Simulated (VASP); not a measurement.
Input of a VASP 6.6.1 run:

The input INCAR:

```
SYSTEM = YCu
PREC = Accurate
ENCUT = 600
EDIFF = 1E-6
ISMEAR = -1
SIGMA = 0.05
LREAL = .False.
LASPH = .True.
NELM = 60
ALGO = Normal
ISIF = 3
LWAVE = .False.
LCHARG = .False.
GGA = PS
LUSE_VDW = .True.
IVDW_NL = 2
BPARAM = 20.0
CPARAM = 0.0093
IBRION = 2
NSW = 60
EDIFFG = -0.02
```

KPOINTS

```
regular mesh
0
Gamma
  8 8 8
  0 0 0
```

POSCAR

```
YCu
1.0
    3.4581153900      0.0000000000      0.0000000000
    0.0000000000      3.4581153900      0.0000000000
    0.0000000000      0.0000000000      3.4581153900
Y Cu
1 1
Direct
    0.0000000000      0.0000000000      0.0000000000
    0.5000000000      0.5000000000      0.5000000000
```

Potentials or basis: VASP PAW PBE potentials, release 64 (Y_sv, Cu).

Launch:

```bash
$ cat potpaw_PBE.64/Y_sv/POTCAR potpaw_PBE.64/Cu/POTCAR > POTCAR
$ mpirun -np 1 vasp_std > vasp.out
```

(1) Estimate the band gap on the k mesh.

(2) What does it give for the relaxed cell?

(3) Estimate the space group after relaxing (to 0.05 Å).

## Answers

(1) none (metal or under the smearing width).

(2) a = 3.418 Å, b = 3.418 Å, c = 3.418 Å, α = 90.00°, β = 90.00°, γ = 90.00°.

(3) Pm-3m (No. 221).

The VASP run behind this (2 atoms in its input) took 2.7 min of wall time on one MPI rank of Intel Xeon Platinum 8488C (Sapphire Rapids). The host was shared, so the time is rough.
